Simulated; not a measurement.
# DyC2 (I4/mmm): reference runs

Aim: a first look at DyC2 with PBEsol, on the cell as given.

Program: an electronic-structure code. These are calculated values, not measurements. Logs are shortened: lines on timing, memory, paths and dates and some standing lists are left out, and cuts for length are marked.

### Step 1. Starting point

It takes space group I4/mmm (No. 139, tetragonal). Conventional cell: a = 3.659 Å, b = 3.659 Å, c = 6.185 Å, α = 90.00°, β = 90.00°, γ = 90.00°. Around Dy (site symmetry 4/mmm) lie 10 C at 2.44 to 2.67 Å. C (site symmetry 4mm) has 1 C at 1.30 Å as nearest neighbours.

The cell comes from a database or a generator and needn't be the stable form of this composition.

### Step 2. Single point, PBEsol, collinear spin, ferromagnetic start

The input, input.yaml:

```yaml
crystal:
  lattice:
    - [-1.8293960405, 1.8293960405, 3.0924115809]
    - [1.8293960405, -1.8293960405, 3.0924115809]
    - [1.8293960405, 1.8293960405, -3.0924115809]
  atoms:
    - { symbol: Dy, position: [0.0, 0.0, 0.0], spin: 5.0 }
    - { symbol: C, position: [0.60474185, 0.60474185, 0.0] }
    - { symbol: C, position: [0.39525815, 0.39525815, 0.0] }
hamiltonian:
  xc: pbesol
  pseudopotentials: { kind: paw }
magnetization:
  spin_polarized: true
kpoints:
  mp_grid: { grid: [10, 10, 10] }
scf:
  occupations: { method: fermi_dirac, width: 0.05 }
output:
  forces: true
  stress: true
  eigenvalues: true
```

Potentials or basis: built-in PAW.

On the command line:

```sh
> dft run input.yaml --threads 2 --pin off --max-ram 5632MiB --backend cpu --events-out ev --progress --plain --runs-dir out
```

The log of the run:

```text
Warning: where this run starts from atoms, the 4f shell of Dy (site 0, from 0) starts with a moment of 4.54 μB, by Hund's first rule and in the place of the 5.00 μB that the deck gives it, the electrons of either spin spread evenly over its orbitals. The first iterations hold it so, then one of them chooses the order of the orbitals in the run's own bands; that SCF has its whole band count from the start. To start from spheres of the given moment, with no order chosen, type scf.initial_density.shell_occupations: []
Warning: RAYON_NUM_THREADS=2 ignored (pool sized by the plan → 2); use --threads N
Engine: dft, x86_64-unknown-linux-gnu
Pseudopotentials: kind: paw
Pseudopotential: Dy, paw, valence charge 20, recommended cutoff 420 eV (normal), Dy.paw
Pseudopotential: C, paw, valence charge 4, recommended cutoff 420 eV (normal), C.paw
Functional definition: PBEsol
  exchange = pbesol_x
  correlation = pbesol_c
Crystal: 3 atoms, lattice volume = 41.397 Å³
Basis set: ecut = 420 eV, 799 PW (Γ), exchange–correlation on 54×54×54 points (8 copies of the dense FFT grid, shifted against one another)
Bands: 21, of which v1, the nominal top of the filled ones, is band 14 counted from 1 (13 counted from 0)
Symmetry: 16 space group operations
Space group: I4/mmm (ITA 139), of the structure as read, at distance tolerance 3.5e-5 Å
Magnetic group: BNS 139.531 (UNI 1191), of the structure as read, at distance tolerance 3.5e-5 Å
k-points: 102 of 1000
Non-local potential: Dy, projectors of the file, l = 0: 3, l = 1: 2, l = 2: 2, l = 3: 3
Non-local potential: C, projectors of the file, l = 0: 2, l = 1: 2, l = 2: 1
PAW form: soft (Blöchl's): semilocal exchange-correlation on the pseudo side does not see the compensation charge
PAW frozen core: Dy, regenerated for the run's functional, and the local potential with it (the file was generated under x = pbe(κ = 0.804, μ = 0.2195149727645171), c = pbe(β = 0.06672455060314922))
PAW frozen core: C, regenerated for the run's functional, and the local potential with it (the file was generated under x = pbe(κ = 0.804, μ = 0.2195149727645171), c = pbe(β = 0.06672455060314922))
PAW one-centre angular grid: Dy, 590 points (default); XC on 64 Gauss nodes
PAW one-centre angular grid: C, 110 points (default); XC on 64 Gauss nodes
Initial density: superposition of atomic densities (chi_scale 0.1, normalization cell, long waves kept (reshape's long-wave potential 0.00 eV rms))
Initial wavefunctions: pseudopotential atomic-orbital guess
Functional: x = pbesol(κ = 0.804, μ = 0.12345679012345678), c = pbesol(β = 0.046)
SCF iter   1: F=—  HF=-10991.090099 eV  |F-HF|=—  |Δ(HF+E_count)|=         —  Δρ=4.72e-2 (↑4.09e-2 ↓4.72e-2)  dr2=2.27e0  dr2_m=9.57e-2  M=4.518 μB ∫|m|=4.700 μB  β_m=0.30  ethr=3.10e-3  ⟨swp⟩=6.0  Hψ=20400  notcnv=0  defer=34
preconditioner: auto → Kerker (q_TF=auto, 2.556 Å⁻¹)  [metal: Δε(μ)=0.001 eV  Ē_g=11.618 eV  σ=0.050 eV  W_gap=0.01  n_scr=14 (ndim 8)  ℏωp=29.4 eV  f_vac=0.000  D(μ)=9.79/eV (n_scr^D=194)]
spin=Collinear: Kerker preconditioning applied to the charge; magnetization (m = ρ↑ − ρ↓) channel mixes plain (no charge-response kernel on spin).
SCF iter   2: F=—  HF=-10990.643844 eV  |F-HF|=—  |Δ(HF+E_count)|=   4.46e-1  Δρ=3.49e-2 (↑3.00e-2 ↓3.49e-2)  dr2=1.19e0  dr2_m=6.11e-2  M=4.525 μB ∫|m|=4.716 μB  β_m=0.65  ethr=3.10e-3  ⟨swp⟩=2.0  Hψ=6628  notcnv=0  defer=22
SCF iter   3: F=—  HF=-10990.403024 eV  |F-HF|=—  |Δ(HF+E_count)|=   2.41e-1  Δρ=1.27e-2 (↑6.08e-3 ↓1.27e-2)  dr2=9.57e-2  dr2_m=5.42e-3  M=4.558 μB ∫|m|=4.815 μB  β_m=0.59  ethr=3.10e-3  ⟨swp⟩=2.4  Hψ=7853  notcnv=0  defer=30
SCF iter   4: F=—  HF=-10990.117107 eV  |F-HF|=—  |Δ(HF+E_count)|=   2.86e-1  Δρ=5.48e-3 (↑3.21e-3 ↓5.48e-3)  dr2=1.45e-2  dr2_m=2.82e-3  M=4.557 μB ∫|m|=4.812 μB  β_m=0.79  ethr=3.42e-4  ⟨swp⟩=3.7  Hψ=10417  notcnv=0  defer=34
SCF iter   5: F=—  HF=-10990.088494 eV  |F-HF|=—  |Δ(HF+E_count)|=   2.86e-2  Δρ=2.27e-3 (↑9.57e-4 ↓2.27e-3)  dr2=4.12e-3  dr2_m=5.49e-4  M=4.573 μB ∫|m|=4.852 μB  β_m=0.90  ethr=5.16e-5  ⟨swp⟩=2.0  Hψ=8425  notcnv=0  defer=33
SCF iter   6: F=—  HF=-10990.081434 eV  |F-HF|=—  |Δ(HF+E_count)|=         —  Δρ=1.28e-2 (↑6.64e-4 ↓1.28e-2)  dr2=9.01e-3  dr2_m=1.59e-2  M=4.583 μB ∫|m|=4.838 μB  β_m=0.90  ethr=1.47e-5  ⟨swp⟩=2.4  Hψ=8269  notcnv=0  defer=36
Mixer restart at iter 6: flushing history
SCF iter   7: F=—  HF=-10990.231275 eV  |F-HF|=—  |Δ(HF+E_count)|=         —  Δρ=3.90e-3 (↑8.84e-4 ↓3.90e-3)  dr2=2.82e-3  dr2_m=1.80e-3  M=4.572 μB ∫|m|=4.814 μB  β_m=0.90  ethr=1.47e-5  ⟨swp⟩=2.2  Hψ=9507  notcnv=0  defer=59
Mixer restart at iter 7: flushing history
SCF iter   8: F=—  HF=-10990.235978 eV  |F-HF|=—  |Δ(HF+E_count)|=         —  Δρ=9.93e-4 (↑5.91e-4 ↓9.93e-4)  dr2=1.68e-4  dr2_m=1.18e-4  M=4.577 μB ∫|m|=4.812 μB  β_m=0.90  ethr=1.01e-5  ⟨swp⟩=2.0  Hψ=8186  notcnv=0  defer=59
Mixer restart at iter 8: flushing history
SCF iter   9: F=—  HF=-10990.236968 eV  |F-HF|=—  |Δ(HF+E_count)|=   9.90e-4  Δρ=1.11e-3 (↑5.21e-4 ↓1.11e-3)  dr2=8.26e-4  dr2_m=4.47e-5  M=4.579 μB ∫|m|=4.807 μB  β_m=0.90  ethr=6.00e-7  ⟨swp⟩=3.0  Hψ=8986  notcnv=0  defer=59
SCF iter  10: F=—  HF=-10990.236974 eV  |F-HF|=—  |Δ(HF+E_count)|=   6.11e-6  Δρ=7.62e-4 (↑6.51e-4 ↓7.62e-4)  dr2=4.76e-4  dr2_m=1.34e-5  M=4.581 μB ∫|m|=4.810 μB  β_m=0.52  ethr=6.00e-7  ⟨swp⟩=3.0  Hψ=9374  notcnv=0  defer=61
SCF iter  11: F=—  HF=-10990.236828 eV  |F-HF|=—  |Δ(HF+E_count)|=   1.46e-4  Δρ=3.25e-4 (↑1.13e-4 ↓3.25e-4)  dr2=2.24e-5  dr2_m=7.68e-6  M=4.582 μB ∫|m|=4.808 μB  β_m=0.58  ethr=6.00e-7  ⟨swp⟩=2.2  Hψ=8824  notcnv=0  defer=59
SCF iter  12: F=—  HF=-10990.236993 eV  |F-HF|=—  |Δ(HF+E_count)|=   1.65e-4  Δρ=1.49e-4 (↑1.95e-5 ↓1.49e-4)  dr2=1.75e-6  dr2_m=2.02e-6  M=4.584 μB ∫|m|=4.808 μB  β_m=0.87  ethr=7.98e-8  ⟨swp⟩=2.0  Hψ=7800  notcnv=0  defer=59
SCF iter  13: F=—  HF=-10990.237036 eV  |F-HF|=—  |Δ(HF+E_count)|=   4.31e-5  Δρ=9.42e-5 (↑1.73e-5 ↓9.42e-5)  dr2=2.86e-6  dr2_m=7.03e-7  M=4.585 μB ∫|m|=4.808 μB  β_m=0.94  ethr=6.26e-9  ⟨swp⟩=2.7  Hψ=8883  notcnv=0  defer=59
SCF iter  14: F=—  HF=-10990.237040 eV  |F-HF|=—  |Δ(HF+E_count)|=   4.09e-6  Δρ=3.54e-5 (↑6.41e-6 ↓3.54e-5)  dr2=6.51e-7  dr2_m=1.08e-7  M=4.585 μB ∫|m|=4.807 μB  β_m=0.97  ethr=6.26e-9  ⟨swp⟩=2.0  Hψ=7271  notcnv=0  defer=59
SCF iter  15: F=—  HF=-10990.237040 eV  |F-HF|=—  |Δ(HF+E_count)|=   3.56e-7  Δρ=1.21e-5 (↑2.65e-6 ↓1.21e-5)  dr2=7.62e-8  dr2_m=1.03e-8  M=4.585 μB ∫|m|=4.807 μB  β_m=0.98  ethr=2.33e-9  ⟨swp⟩=2.0  Hψ=7218  notcnv=0  defer=59
SCF iter  16: F=-10990.237040 eV  HF=-10990.237040 eV  |F-HF|=5.06e-10  |Δ(HF+E_count)|=   5.52e-8  Δρ=1.08e-6 (↑1.02e-6 ↓1.08e-6)  dr2=2.01e-9  dr2_m=6.14e-11  M=4.585 μB ∫|m|=4.807 μB  ethr=2.72e-10  ⟨swp⟩=5.9  Hψ=20665  notcnv=0
SCF 1 converged in 16 iterations: F = -10990.237040 eV  dr2 = 2.01e-9
Symmetry: 4 space group operations
k-points: 282 of 1000
SCF iter   1: F=—  HF=-10991.090094 eV  |F-HF|=—  |Δ(HF+E_count)|=         —  Δρ=4.73e-2 (↑4.08e-2 ↓4.73e-2)  dr2=2.27e0  dr2_m=9.57e-2  M=4.518 μB ∫|m|=4.700 μB  β_m=0.30  ethr=3.10e-3  ⟨swp⟩=6.0  Hψ=56576  notcnv=0  defer=90
spin=Collinear: Kerker preconditioning applied to the charge; magnetization (m = ρ↑ − ρ↓) channel mixes plain (no charge-response kernel on spin).
SCF iter   2: F=—  HF=-10990.643720 eV  |F-HF|=—  |Δ(HF+E_count)|=   4.46e-1  Δρ=3.49e-2 (↑3.00e-2 ↓3.49e-2)  dr2=1.19e0  dr2_m=6.11e-2  M=4.525 μB ∫|m|=4.716 μB  β_m=0.65  ethr=3.10e-3  ⟨swp⟩=2.0  Hψ=18384  notcnv=0  defer=61
SCF iter   3: F=—  HF=-10990.407256 eV  |F-HF|=—  |Δ(HF+E_count)|=   2.36e-1  Δρ=1.28e-2 (↑6.12e-3 ↓1.28e-2)  dr2=9.70e-2  dr2_m=5.43e-3  M=4.558 μB ∫|m|=4.815 μB  β_m=0.59  ethr=3.10e-3  ⟨swp⟩=2.4  Hψ=21765  notcnv=0  defer=77
SCF iter   4: F=—  HF=-10990.117720 eV  |F-HF|=—  |Δ(HF+E_count)|=   2.90e-1  Δρ=5.52e-3 (↑3.21e-3 ↓5.52e-3)  dr2=1.47e-2  dr2_m=2.82e-3  M=4.557 μB ∫|m|=4.812 μB  β_m=0.79  ethr=3.46e-4  ⟨swp⟩=3.7  Hψ=28873  notcnv=0  defer=86
SCF iter   5: F=—  HF=-10990.088260 eV  |F-HF|=—  |Δ(HF+E_count)|=   2.95e-2  Δρ=2.25e-3 (↑9.77e-4 ↓2.25e-3)  dr2=4.07e-3  dr2_m=5.47e-4  M=4.573 μB ∫|m|=4.851 μB  β_m=0.90  ethr=5.24e-5  ⟨swp⟩=2.0  Hψ=23314  notcnv=0  defer=86
SCF iter   6: F=—  HF=-10990.081431 eV  |F-HF|=—  |Δ(HF+E_count)|=         —  Δρ=1.44e-2 (↑7.08e-4 ↓1.44e-2)  dr2=1.13e-2  dr2_m=2.00e-2  M=4.587 μB ∫|m|=4.841 μB  β_m=0.90  ethr=1.45e-5  ⟨swp⟩=2.5  Hψ=23120  notcnv=0  defer=95
Mixer restart at iter 6: flushing history
iteration 6: the lowest order of the open f orbitals that was found in this iteration's bands is taken; the next order that was found lies 22 meV over it there
SCF iter   7: F=—  HF=-10990.279643 eV  |F-HF|=—  |Δ(HF+E_count)|=         —  Δρ=4.14e-3 (↑1.14e-3 ↓4.14e-3)  dr2=2.60e-3  dr2_m=2.13e-3  M=4.575 μB ∫|m|=4.817 μB  β_m=0.90  ethr=1.45e-5  ⟨swp⟩=2.5  Hψ=26576  notcnv=0  defer=168
Mixer restart at iter 7: flushing history
SCF iter   8: F=—  HF=-10990.285065 eV  |F-HF|=—  |Δ(HF+E_count)|=         —  Δρ=9.96e-4 (↑4.83e-4 ↓9.96e-4)  dr2=1.92e-4  dr2_m=1.31e-4  M=4.578 μB ∫|m|=4.814 μB  β_m=0.90  ethr=9.30e-6  ⟨swp⟩=2.0  Hψ=21746  notcnv=0  defer=168
Mixer restart at iter 8: flushing history
SCF iter   9: F=—  HF=-10990.285231 eV  |F-HF|=—  |Δ(HF+E_count)|=   1.66e-4  Δρ=5.42e-4 (↑1.88e-4 ↓5.42e-4)  dr2=2.02e-4  dr2_m=1.35e-5  M=4.578 μB ∫|m|=4.812 μB  β_m=0.94  ethr=6.85e-7  ⟨swp⟩=2.0  Hψ=21550  notcnv=0  defer=168
SCF iter  10: F=—  HF=-10990.285357 eV  |F-HF|=—  |Δ(HF+E_count)|=   1.26e-4  Δρ=6.11e-4 (↑4.82e-4 ↓6.11e-4)  dr2=3.22e-4  dr2_m=3.97e-6  M=4.580 μB ∫|m|=4.815 μB  β_m=0.70  ethr=6.85e-7  ⟨swp⟩=2.6  Hψ=23035  notcnv=0  defer=169
SCF iter  11: F=—  HF=-10990.285195 eV  |F-HF|=—  |Δ(HF+E_count)|=   1.62e-4  Δρ=1.66e-4 (↑4.07e-5 ↓1.66e-4)  dr2=6.01e-6  dr2_m=2.18e-6  M=4.580 μB ∫|m|=4.814 μB  β_m=0.85  ethr=6.85e-7  ⟨swp⟩=2.0  Hψ=21902  notcnv=0  defer=168
SCF iter  12: F=—  HF=-10990.285258 eV  |F-HF|=—  |Δ(HF+E_count)|=   6.38e-5  Δρ=1.02e-4 (↑2.33e-5 ↓1.02e-4)  dr2=3.92e-6  dr2_m=7.98e-7  M=4.581 μB ∫|m|=4.816 μB  β_m=0.93  ethr=2.15e-8  ⟨swp⟩=2.2  Hψ=20565  notcnv=0  defer=168
SCF iter  13: F=—  HF=-10990.285286 eV  |F-HF|=—  |Δ(HF+E_count)|=   2.77e-5  Δρ=8.81e-5 (↑2.82e-5 ↓8.81e-5)  dr2=2.39e-6  dr2_m=5.42e-7  M=4.582 μB ∫|m|=4.816 μB  β_m=0.96  ethr=1.40e-8  ⟨swp⟩=2.3  Hψ=20920  notcnv=0  defer=168
SCF iter  14: F=—  HF=-10990.285303 eV  |F-HF|=—  |Δ(HF+E_count)|=   1.71e-5  Δρ=7.81e-5 (↑1.28e-5 ↓7.81e-5)  dr2=2.32e-6  dr2_m=5.48e-7  M=4.582 μB ∫|m|=4.816 μB  β_m=0.98  ethr=8.55e-9  ⟨swp⟩=2.0  Hψ=19286  notcnv=0  defer=168
SCF iter  15: F=—  HF=-10990.285313 eV  |F-HF|=—  |Δ(HF+E_count)|=   1.00e-5  Δρ=2.41e-5 (↑7.65e-6 ↓2.41e-5)  dr2=2.55e-7  dr2_m=4.51e-8  M=4.582 μB ∫|m|=4.815 μB  β_m=0.99  ethr=8.29e-9  ⟨swp⟩=2.0  Hψ=20100  notcnv=0  defer=168
SCF iter  16: F=—  HF=-10990.285315 eV  |F-HF|=—  |Δ(HF+E_count)|=   1.98e-6  Δρ=2.01e-5 (↑3.74e-6 ↓2.01e-5)  dr2=1.28e-7  dr2_m=3.47e-8  M=4.582 μB ∫|m|=4.815 μB  β_m=1.00  ethr=9.09e-10  ⟨swp⟩=3.1  Hψ=23377  notcnv=0  defer=168
SCF iter  17: F=—  HF=-10990.285316 eV  |F-HF|=—  |Δ(HF+E_count)|=   3.93e-7  Δρ=1.47e-5 (↑3.10e-6 ↓1.47e-5)  dr2=9.52e-8  dr2_m=1.44e-8  M=4.582 μB ∫|m|=4.815 μB  β_m=1.00  ethr=4.59e-10  ⟨swp⟩=2.5  Hψ=20580  notcnv=0  defer=168
SCF iter  18: F=-10990.285316 eV  HF=-10990.285316 eV  |F-HF|=3.66e-8  |Δ(HF+E_count)|=   1.19e-7  Δρ=1.03e-5 (↑1.42e-6 ↓1.03e-5)  dr2=4.25e-8  dr2_m=8.43e-9  M=4.582 μB ∫|m|=4.815 μB  ethr=3.40e-10  ⟨swp⟩=5.5  Hψ=52613  notcnv=0
SCF 2 converged in 18 iterations: F = -10990.285316 eV  dr2 = 4.25e-8
the search or the solves at the SCF's close seem to have found levels that the self-consistency loop had missed (the run counts 1). By its estimate they hold under 1e-12 electrons; where the run keeps them, the occupations were computed again with them
SCF converged after 18 iterations
Magnetization: 4.5817 μB (16.2908 up, 11.7092 down)
Absolute magnetization: 4.8140 μB (∫|ρ↑−ρ↓|, with the PAW one-centre terms)
Spin contamination: 0.1210 ħ² per cell (⟨S²⟩ above its minimum at these occupations)
Per-site moments (μB) at R_I (Å): [(4.658751980429528, 1.0083982264167153), (-0.010666446436503395, 0.5344431014090698), (-0.010666446436503529, 0.5344431014090698)]
Free energy (F): -10990.285316 eV
Harris-Foulkes:  -10990.285316 eV  (|F-HF|=3.66e-8)
Internal energy: -10990.242992 eV  (E = F + TS)
E sigma→0 (E₀):  -10990.264154 eV
Entropy (-TS):   -0.042323 eV (-14.108 meV/atom)
Fermi energy:    12.442990 eV
--- Per-component energies (eV) ---
  E_band       = 35.370161
  E_kinetic    = 545.823192
  E_local      = -3499.620209  (includes V_loc(G=0)·N_el)
  E_nonlocal   = 825.020404
  E_hartree    = 1417.862335
  E_xc         = -278.461824
  E_vxc        = -330.128984  (∫ρ·V_xc dr)
  E_paw        = -6987.367129  (= ΣΔE_a)
  E_vpaw       = -341.463573  (= ΣTr[D̂ρ^β])
  E_aug_tail   = 0.000013  (compensation charges beyond the density's cutoff)
  E_ewald      = -3014.355884
  E_core_change = 0.856110  (= ΣΔE_core)
  E_smearing   = -0.042323  (= −TS)
  E_closure    = 0.000000  (closes the sum)
  Σ components = -10990.285316   (vs F -10990.285316, Δ=0.00e0)
--- Forces (eV/Å), atoms counted from 1 ---
  atom   1  Dy     0.00000000     0.00000000     0.00000000
  atom   2  C     -0.00843494     0.00843494     0.07189443
  atom   3  C      0.00843494    -0.00843494    -0.07189443
  max |Σ_I F_I| component: 1.39e-17 eV/Å
--- Stress (GPa, compression-positive) ---
       -2.660020      -0.312571       0.058001
       -0.312571      -2.660020      -0.058001
        0.057902      -0.057902      -1.809343
  P = ⅓ Tr σ = -2.3765 GPa (-23.765 kbar)
--- Band table (eV; the first three rows and the last of 564) ---
  k-point 0 ↑: bands = ["-34.3577", "-10.0752", "-10.0583", "-9.9903", "-2.8088", "6.9347", "7.5790", "8.3930", "8.4170", "8.8347", "8.8914", "9.3649", "9.5507", "9.9068", "10.2676", "10.3612", "12.3657", "12.3742", "13.3986", "15.4656", "16.2769"]
  k-point 1 ↑: bands = ["-34.3543", "-10.1346", "-10.0834", "-9.9993", "-2.6534", "6.9098", "7.4792", "8.3595", "8.4000", "8.8344", "8.8865", "9.2354", "9.5261", "9.7835", "9.9367", "10.0734", "12.0478", "13.0303", "13.9979", "15.8767", "17.2367"]
  k-point 2 ↑: bands = ["-34.3453", "-10.2641", "-10.1486", "-10.0229", "-2.3519", "6.7701", "7.2797", "8.3034", "8.4211", "8.8360", "8.8783", "8.9690", "9.4405", "9.6620", "9.6993", "9.7852", "11.3502", "14.5643", "15.4105", "16.3642", "18.9315"]
  k-point 281 ↓: bands = ["-32.3141", "-8.9595", "-8.7335", "-8.7226", "-2.4483", "5.9285", "8.8209", "8.8361", "10.1085", "12.2473", "12.3106", "12.3746", "12.5070", "12.9579", "12.9739", "13.1570", "13.3364", "17.0137", "17.0646", "17.0675", "17.5458"]
```

Wall time 2 min (2 threads of Intel Xeon Platinum 8375C at 2.90GHz (Ice Lake), shared host); peak memory 0.65 GiB.

What came out:

| Quantity | Value |
| --- | --- |
| Free energy | -10990.2853 eV |
| Pressure | -2.4 GPa |
| Band gap on the k mesh | none (metal or under the smearing width) |
| Net moment | 4.58 μB per cell |
| Absolute moment | 4.81 μB per cell |
| Site moments | Dy +4.66; C -0.01 μB |

Caveat: the magnetic or orbital state may not be the lowest; spin-orbit coupling is left out, which moves the levels of the heavy elements; without U or exact exchange the f levels are misplaced, which can close gaps and shift moments and volumes; the PAW data sets come from PBE, with cores solved anew for the run's functional, which leaves a small shift of forces and pressure. The state reached can hang on the start; a lower one may exist.
